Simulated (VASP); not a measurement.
# AlP: convergence, electron localisation function

AlP, F-43m (no. 216), 2 atoms in the cell. R2SCAN, electron localisation function; PAW potentials P, Al (PBE set). VASP 6.6.1.

Wanted: ELF midway between neighbours within 0.01; largest ELF farther than 0.7 Å from a nucleus within 0.02.

ELF midway between neighbours: taken midway between the nearest atoms of each pair of elements, bonded or not: P-Al (2.36 Å), P-P (3.85 Å), Al-Al (3.85 Å). Largest ELF farther than 0.7 Å from a nucleus: the largest value farther than 0.7 Å from every nucleus, which can lie in a semicore shell.

POSCAR:
```
AlP
1.0
    0.0000000000      2.7255000000      2.7255000000
    2.7255000000      0.0000000000      2.7255000000
    2.7255000000      2.7255000000      0.0000000000
P Al
1 1
Direct
    0.7500000000      0.7500000000      0.7500000000
    0.0000000000      0.0000000000      0.0000000000
```

The series start from Cutoff ENCUT (eV): 500; k mesh: 6 × 6 × 6; PREC: Accurate; SCF threshold EDIFF (eV): 1e-6; LREAL: no. Each series keeps the choices made before it, and each single choice may use up half of a tolerance.

## Cutoff ENCUT (eV)

| Cutoff ENCUT (eV) | ELF midway between neighbours, largest deviation | Largest ELF farther than 0.7 Å from a nucleus | SCF iterations | Time (s) |
|---|---|---|---|---|
| 250 | 0.008 | 0.943 | 22 | 9.9 |
| 300 | 0.002 | 0.945 | 19 | 9.4 |
| 350 | 0.001 | 0.945 | 21 | 11 |
| 400 | 0.001 | 0.945 | 18 | 15 |
| 500 | 0.002 | 0.944 | 19 | 14 |
| 600 | 0.001 | 0.946 | 17 | 15 |
| 750 (reference) | 0.000 | 0.945 | 17 | 23 |

Chosen: 300, the loosest value from which every tighter one stays within half of the tolerance.

## k mesh

| k mesh | ELF midway between neighbours, largest deviation | Largest ELF farther than 0.7 Å from a nucleus | SCF iterations | Time (s) |
|---|---|---|---|---|
| 3 × 3 × 3 | 0.027 | 0.951 | 20 | 5.3 |
| 4 × 4 × 4 | 0.009 | 0.947 | 20 | 7.1 |
| 5 × 5 × 5 | 0.003 | 0.945 | 20 | 7.1 |
| 6 × 6 × 6 | 0.001 | 0.945 | 19 | 9.4 |
| 8 × 8 × 8 | 0.000 | 0.944 | 21 | 14 |
| 10 × 10 × 10 | 0.000 | 0.944 | 21 | 16 |
| 12 × 12 × 12 (reference) | 0.000 | 0.944 | 21 | 21 |

Chosen: 5 × 5 × 5.

## PREC

| PREC | ELF midway between neighbours, largest deviation | Largest ELF farther than 0.7 Å from a nucleus | SCF iterations | Time (s) |
|---|---|---|---|---|
| Normal | 0.003 | 0.945 | 20 | 4.1 |
| Accurate (reference) | 0.000 | 0.945 | 20 | 7.1 |

Chosen: Normal.

## SCF threshold EDIFF (eV)

| SCF threshold EDIFF (eV) | ELF midway between neighbours, largest deviation | Largest ELF farther than 0.7 Å from a nucleus | SCF iterations | Time (s) |
|---|---|---|---|---|
| 0.001 | 0.001 | 0.945 | 11 | 3.1 |
| 0.0001 | 0.000 | 0.945 | 14 | 3.5 |
| 1e-5 | 0.000 | 0.945 | 18 | 3.8 |
| 1e-6 | 0.000 | 0.945 | 20 | 4.1 |
| 1e-7 (reference) | 0.000 | 0.945 | 20 | 4.0 |

Chosen: 0.001.

## LREAL

| LREAL | ELF midway between neighbours, largest deviation | Largest ELF farther than 0.7 Å from a nucleus | SCF iterations | Time (s) |
|---|---|---|---|---|
| no | 0.000 | 0.945 | 11 | 3.1 |
| Auto | 0.000 | 0.945 | 11 | 2.5 |

Chosen: no; no other choice that stays within half of the tolerance saves 30 % of the time.

## All choices together

| Input | ELF midway between neighbours, largest deviation | Largest ELF farther than 0.7 Å from a nucleus | Time (s) |
|---|---|---|---|
| program defaults, k points 0.5 per Å apart (naive) | 0.003 | 0.947 | 2.0 |
| chosen settings | 0.003 | 0.945 | 3.1 |
| reference settings throughout | 0.000 | 0.945 | 72 |

The tolerance is met.

Values of the reference run: ELF midway between neighbours: 0.9438, 0.2398, 0.6587.

## The input

INCAR:
```
PREC = Normal
ENCUT = 300
EDIFF = 0.001
ISMEAR = 0
SIGMA = 0.02
LASPH = True
LREAL = False
ALGO = Normal
NELM = 120
LWAVE = False
LCHARG = False
NBANDS = 11
METAGGA = R2SCAN
LMIXTAU = True
LELF = True
NPAR = 1
```

KPOINTS:
```
Automatic mesh
0
Gamma
  5 5 5
  0 0 0
```

Commands:
```
cat potpaw_PBE.64/P/POTCAR potpaw_PBE.64/Al/POTCAR > POTCAR
mpirun -np 2 vasp_std > vasp.out
```

The naive input happens to agree within the tolerance here, in 2.0 s.

The chosen input took VASP 6.6.1 3.1 s on 2 cores (Intel Xeon 6975P-C (Granite Rapids)), a shared host.

## An input that fails: ELF asked with k-point parallelism

VASP's message: ELF: KPAR>1 not implemented, sorry.

Changes against the starting input:
```
+ KPAR = 2
```
